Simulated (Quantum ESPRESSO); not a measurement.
# In (Im-3m) in Quantum ESPRESSO: a series of runs, part 2 of 2

Quantum ESPRESSO 7.5. The steps go on from the part before.

## (3) Single point, LDA, 25.08 Å³/atom

File pw.in:

```
&CONTROL
  calculation = 'scf'
  prefix = 'pwscf'
  outdir = './tmp'
  pseudo_dir = './pseudo'
  tstress = .true.
  disk_io = 'nowf'
/
&SYSTEM
  ibrav = 0
  nat = 1
  ntyp = 1
  ecutwfc = 56
  ecutrho = 448
  nbnd = 12
  occupations = 'smearing'
  smearing = 'fd'
  degauss = 0.00367493
/
&ELECTRONS
  conv_thr = 2d-10
  electron_maxstep = 120
  mixing_beta = 0.5
/
ATOMIC_SPECIES
In   114.8180 in_lda_v1.4.uspp.F.UPF
CELL_PARAMETERS angstrom
  -1.8440955744    1.8440955744    1.8440955744
   1.8440955744   -1.8440955744    1.8440955744
   1.8440955744    1.8440955744   -1.8440955744
ATOMIC_POSITIONS crystal
In     0.0000000000    0.0000000000    0.0000000000
K_POINTS automatic
10 10 10 0 0 0
```

Potentials or basis: GBRV 1.5 LDA.

On the command line:

```console
> OMP_NUM_THREADS=1 mpirun -n 2 pw.x -nk 2 -in pw.in > pw.out
```

pw.out:

```text
This program is part of the open-source Quantum ESPRESSO suite
     for quantum simulation of materials; please cite
[... 13 lines left out ...]
     --------------------
     sticks:   dense  smooth     PW     G-vecs:    dense   smooth      PW
     Sum        1227     619    221                27115     9597    2123

     Using Slab Decomposition

     bravais-lattice index     =            0
     lattice parameter (alat)  =       6.0359  a.u.
     unit-cell volume          =     169.2805 (a.u.)^3
     number of atoms/cell      =            1
     number of atomic types    =            1
     number of electrons       =        13.00
     number of Kohn-Sham states=           12
     kinetic-energy cutoff     =      56.0000  Ry
     charge density cutoff     =     448.0000  Ry
     scf convergence threshold =      2.0E-10
     mixing beta               =       0.5000
     number of iterations used =            8  plain     mixing
     Exchange-correlation=  SLA  PZ   NOGX NOGC
                           (   1   1   0   0   0   0   0)
[... 101 lines left out ...]
     ethr =  1.00E-02,  avg # of iterations =  5.8

     total energy              =    -131.60539160 Ry
     estimated scf accuracy    <       4.36105763 Ry
[... 50 lines left out ...]
     iteration #  9     ecut=    56.00 Ry     beta= 0.50
     Davidson diagonalization with overlap
     ethr =  3.50E-12,  avg # of iterations =  2.0

     End of self-consistent calculation

          k = 0.0000 0.0000 0.0000 (  1205 PWs)   bands (ev):

    -4.1292  -4.1292  -4.1292  -3.8142  -3.8142   0.6072  21.8506  21.8506
    21.8506  23.6388  23.6388  23.6388
[... 228 lines left out ...]
    -4.2591  -4.2591  -3.6652  -3.6652  -3.6652  11.6173  11.6933  11.6933
    11.6933  16.0353  16.0353  24.2014

     the Fermi energy is    10.4043 ev

!    total energy              =    -133.11438709 Ry
     estimated scf accuracy    <          9.3E-13 Ry
     smearing contrib. (-TS)   =      -0.00039848 Ry
     internal energy E=F+TS    =    -133.11398861 Ry

     The total energy is F=E-TS. E is the sum of the following terms:
     one-electron contribution =     -37.54499754 Ry
     hartree contribution      =      29.87079399 Ry
     xc contribution           =     -37.19595859 Ry
     ewald contribution        =     -88.24382647 Ry

     convergence has been achieved in   9 iterations

     Computing stress (Cartesian axis) and pressure

          total   stress  (Ry/bohr**3)                   (kbar)     P=       -7.10
  -0.00004828   0.00000000  -0.00000000           -7.10        0.00       -0.00
  -0.00000000  -0.00004828  -0.00000000           -0.00       -7.10       -0.00
  -0.00000000  -0.00000000  -0.00004828           -0.00       -0.00       -7.10

=------------------------------------------------------------------------------=
   JOB DONE.
=------------------------------------------------------------------------------=
```

What came out:

```yaml
Free_energy: -1811.1135 eV
Pressure: -0.7 GPa
Band_gap_on_the_k_mesh: none (metal or under the smearing width)
```

## (4) Single point, LDA, 25.62 Å³/atom

Changes to pw.in since step 3:

```diff
@@ -27,5 +27,5 @@
 CELL_PARAMETERS angstrom
-  -1.8440955744    1.8440955744    1.8440955744
-   1.8440955744   -1.8440955744    1.8440955744
-   1.8440955744    1.8440955744   -1.8440955744
+  -1.8570825908    1.8570825908    1.8570825908
+   1.8570825908   -1.8570825908    1.8570825908
+   1.8570825908    1.8570825908   -1.8570825908
 ATOMIC_POSITIONS crystal
```

On the command line:

```console
> OMP_NUM_THREADS=1 mpirun -n 2 pw.x -nk 2 -in pw.in > pw.out
```

Hardware: 2 MPI ranks of AMD EPYC 7R43 (Zen 3), shared host.

It converged, with:

* Free energy: -1811.1104 eV
* Pressure: -1.6 GPa
* Band gap on the k mesh: none (metal or under the smearing width)

## (5) Single point, LDA, 26.15 Å³/atom

Changes to pw.in since step 4:

```diff
@@ -27,5 +27,5 @@
 CELL_PARAMETERS angstrom
-  -1.8570825908    1.8570825908    1.8570825908
-   1.8570825908   -1.8570825908    1.8570825908
-   1.8570825908    1.8570825908   -1.8570825908
+  -1.8698904617    1.8698904617    1.8698904617
+   1.8698904617   -1.8698904617    1.8698904617
+   1.8698904617    1.8698904617   -1.8698904617
 ATOMIC_POSITIONS crystal
```

On the command line:

```console
> OMP_NUM_THREADS=1 mpirun -n 2 pw.x -nk 2 -in pw.in > pw.out
```

Hardware: 2 MPI ranks of AMD EPYC 7R43 (Zen 3), shared host.

It converged, with:

- Free energy: -1811.1047 eV
- Pressure: -2.4 GPa
- Band gap on the k mesh: none (metal or under the smearing width)

## (6) Single point, LDA, 26.69 Å³/atom

Changes to pw.in since step 5:

```diff
@@ -27,5 +27,5 @@
 CELL_PARAMETERS angstrom
-  -1.8698904617    1.8698904617    1.8698904617
-   1.8698904617   -1.8698904617    1.8698904617
-   1.8698904617    1.8698904617   -1.8698904617
+  -1.8825252400    1.8825252400    1.8825252400
+   1.8825252400   -1.8825252400    1.8825252400
+   1.8825252400    1.8825252400   -1.8825252400
 ATOMIC_POSITIONS crystal
```

Potentials or basis: GBRV 1.5 LDA.

On the command line:

```console
> OMP_NUM_THREADS=1 mpirun -n 2 pw.x -nk 2 -in pw.in > pw.out
```

Hardware: 2 MPI ranks of AMD EPYC 7R43 (Zen 3), shared host.

Results (log left out):

```
Free energy            : -1811.0963 eV
Pressure               : -3.1 GPa
Band gap on the k mesh : none (metal or under the smearing width)
```

## (7) Single point, LDA, 27.22 Å³/atom

Changes to pw.in since step 6:

```diff
@@ -27,5 +27,5 @@
 CELL_PARAMETERS angstrom
-  -1.8825252400    1.8825252400    1.8825252400
-   1.8825252400   -1.8825252400    1.8825252400
-   1.8825252400    1.8825252400   -1.8825252400
+  -1.8949926579    1.8949926579    1.8949926579
+   1.8949926579   -1.8949926579    1.8949926579
+   1.8949926579    1.8949926579   -1.8949926579
 ATOMIC_POSITIONS crystal
```

On the command line:

```console
> OMP_NUM_THREADS=1 mpirun -n 2 pw.x -nk 2 -in pw.in > pw.out
```

Hardware: 2 MPI ranks of AMD EPYC 7R43 (Zen 3), shared host.

Results (log left out):

```yaml
Free_energy: -1811.0858 eV
Pressure: -3.7 GPa
Band_gap_on_the_k_mesh: none (metal or under the smearing width)
```

## (8) Single point, LDA, 27.75 Å³/atom

Changes to pw.in since step 7:

```diff
@@ -27,5 +27,5 @@
 CELL_PARAMETERS angstrom
-  -1.8949926579    1.8949926579    1.8949926579
-   1.8949926579   -1.8949926579    1.8949926579
-   1.8949926579    1.8949926579   -1.8949926579
+  -1.9072981498    1.9072981498    1.9072981498
+   1.9072981498   -1.9072981498    1.9072981498
+   1.9072981498    1.9072981498   -1.9072981498
 ATOMIC_POSITIONS crystal
```

On the command line:

```console
> OMP_NUM_THREADS=1 mpirun -n 2 pw.x -nk 2 -in pw.in > pw.out
```

The run converged. Its results:

```
Free energy            : -1811.0734 eV
Pressure               : -4.2 GPa
Band gap on the k mesh : none (metal or under the smearing width)
```

## (9) Single point, LDA, 28.29 Å³/atom

Changes to pw.in since step 8:

```diff
@@ -27,5 +27,5 @@
 CELL_PARAMETERS angstrom
-  -1.9072981498    1.9072981498    1.9072981498
-   1.9072981498   -1.9072981498    1.9072981498
-   1.9072981498    1.9072981498   -1.9072981498
+  -1.9194468732    1.9194468732    1.9194468732
+   1.9194468732   -1.9194468732    1.9194468732
+   1.9194468732    1.9194468732   -1.9194468732
 ATOMIC_POSITIONS crystal
```

Potentials or basis: GBRV 1.5 LDA.

On the command line:

```console
> OMP_NUM_THREADS=1 mpirun -n 2 pw.x -nk 2 -in pw.in > pw.out
```

The run converged. Its results:

```
Free energy            : -1811.0593 eV
Pressure               : -4.7 GPa
Band gap on the k mesh : none (metal or under the smearing width)
```

## (10) Equation of state, LDA

Potentials or basis: GBRV 1.5 LDA.

This step only gathers the single runs of the series.

What came out:

```
Equilibrium volume : 24.84 Å³/atom (rough: see the caveat)
Bulk modulus       : 47 GPa (rough)
```

Energy against volume, from the lowest point:
```tsv
volume (Å³/atom)	energy (meV/atom)
25.085	0.00
25.618	3.06
26.152	8.85
26.686	17.18
27.220	27.66
27.753	40.08
28.287	54.18
```

Caveat: the minimum lies near or beyond the end of the volumes run.

## (11) For comparison

An earlier run on the cell as given: functional PBEsol; potentials or basis GBRV 1.5 PBEsol; cutoff 762 eV; density cutoff 6095 eV; k mesh 10 × 10 × 10; occupations fermi-dirac, width 0.05 eV; no spin polarisation.

* Pressure: -1.5 GPa
* Band gap on the k mesh: none (metal or under the smearing width)

## (12) The runs side by side

```tsv
task	level	potentials or basis	form of the LDA correlation	gap on the mesh (eV)	pressure (GPa)
band structure	PBEsol	GBRV 1.5 PBEsol	-	none	-1.5
equation of state	LDA	GBRV 1.5 LDA	PZ81	-	-
single point	PBEsol	GBRV 1.5 PBEsol	-	none	-1.5
```

Alike in all rows: no spin polarisation; cell as given; k mesh 10 × 10 × 10; cutoff (eV) 762; smearing fermi-dirac 0.05 eV.

Caveats: spin-orbit coupling is left out, which moves the levels of the heavy elements (some runs); the minimum lies near or beyond the end of the volumes run (some runs).

Absolute energies hang on the potentials; compare differences alone.
